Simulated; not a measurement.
ScF3:

```xyz
4
Lattice="4.0125 0.0000 0.0000 0.0000 4.0125 0.0000 0.0000 0.0000 4.0125" Properties=species:S:1:pos:R:3 pbc="T T T"
Sc    0.0000    0.0000    0.0000
F     0.0000    0.0000    2.0062
F     0.0000    2.0062    0.0000
F     2.0062    0.0000    0.0000
```

| Quantity | Value |
| --- | --- |
| Program | unnamed code |
| Task | relaxation of cell and atoms |
| Functional | RPBE |
| Dispersion | D4 |
| Potentials or basis | built-in PAW |
| Cutoff | 420 eV (not typed: the program's choice for these potentials) |
| k mesh | 7 × 7 × 7 |
| Occupations | fermi-dirac, width 0.05 eV |
| Spin | no spin polarisation |

At the start: volume 16.15 Å³/atom.

Task: Where does the relaxation end?

Result: It ends after 7 steps and the volume is 16.88 Å³/atom (+4.5 %); space group Pm-3m (No. 221, to 0.05 Å).

The path:
| step | energy change (eV) | largest force (eV/Å) | volume (Å³) |
| --- | --- | --- | --- |
| 1 | 0.0000 | 0.0000 | 64.60 |
| 2 | -0.0261 | 0.0000 | 66.45 |
| 3 | -0.0270 | 0.0000 | 67.25 |
| 4 | -0.0269 | 0.0000 | 67.29 |
| 5 | -0.0373 | 0.0000 | 67.29 |
| 6 | -0.0369 | 0.0000 | 67.51 |
| 7 | -0.0375 | 0.0000 | 67.51 |

Final structure:
```yaml
crystal:
  lattice:
    - [4.07186, 0.00000, 0.00000]
    - [0.00000, 4.07186, 0.00000]
    - [0.00000, 0.00000, 4.07186]
  atoms:
    - { symbol: Sc, position: [0.00000, 0.00000, 0.00000] }
    - { symbol: F, position: [0.00000, 0.00000, 0.50000] }
    - { symbol: F, position: [0.00000, 0.50000, 0.00000] }
    - { symbol: F, position: [0.50000, 0.00000, 0.00000] }
```

Caveat: the plane-wave basis is chosen anew once the cell has moved, so the energies of steps on either side of that aren't comparable; the pressure holds a Pulay correction of +0.4 GPa for the finite cutoff; the PAW data sets come from PBE, with cores solved anew for the run's functional, which leaves a small shift of forces and pressure.

The RPBE+D4 cell relaxation behind this (4 atoms in its input) took 12 s (wall time) on 2 threads of AMD EPYC (Zen 3), with a peak memory of 0.37 GiB. Launch command: `dft run input.yaml --threads 2 --pin off --max-ram 5632MiB --backend cpu --events-out ev --progress --plain --runs-dir out`. The host was shared, and the program was a development build.
